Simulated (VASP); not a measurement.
Crystal: SrSi.

```
Sr Si
1.0
     2.41500   -5.66500    0.00000
     2.41500    5.66500    0.00000
     0.00000    0.00000    4.04000
Sr Si
2 2
Direct
  0.64000 0.36000 0.25000
  0.36000 0.64000 0.75000
  0.93400 0.06600 0.25000
  0.06600 0.93400 0.75000
```

- Program: VASP 6.6.1
- Task: relaxation of cell and atoms
- Functional: LDA
- Potentials or basis: VASP PAW LDA potentials, release 64 (Sr_sv, Si)
- Cutoff: 600 eV
- k mesh: 8 × 8 × 10
- Occupations: methfessel-paxton, width 0.1 eV
- Spin: no spin polarisation

At the start: pressure -3.0 GPa; volume 27.64 Å³/atom.

Where does the relaxation end?

Over 6 steps the energy falls by 18.0 meV/atom and the volume is 25.97 Å³/atom (-6.0 %); space group Cmcm (No. 63, to 0.05 Å).

The path:
| step | energy change (eV) | largest force (eV/Å) | pressure (GPa) | volume (Å³) |
| --- | --- | --- | --- | --- |
| 1 | 0.0000 | 0.2935 | -3.00 | 110.54 |
| 2 | -0.0678 | 0.0517 | 0.76 | 102.48 |
| 3 | -0.0709 | 0.0670 | 0.04 | 103.79 |
| 4 | -0.0716 | 0.0350 | 0.02 | 103.83 |
| 5 | -0.0718 | 0.0144 | 0.00 | 103.88 |
| 6 | -0.0719 | 0.0095 | -0.01 | 103.90 |

Final structure:
```yaml
crystal:
  lattice:
    - [2.35496, -5.55710, 0.00000]
    - [2.35496, 5.55710, 0.00000]
    - [0.00000, 0.00000, 3.96956]
  atoms:
    - { symbol: Sr, position: [0.63986, 0.36014, 0.25000] }
    - { symbol: Sr, position: [0.36014, 0.63986, 0.75000] }
    - { symbol: Si, position: [0.93569, 0.06431, 0.25000] }
    - { symbol: Si, position: [0.06431, 0.93569, 0.75000] }
```

The LDA cell relaxation behind this (4 atoms in its input) took 10 min (wall time) on 2 MPI ranks of AMD EPYC 7R43 (Zen 3). The command was `mpirun -np 2 vasp_std > vasp.out`. The host was shared with other jobs, which can slow a run.
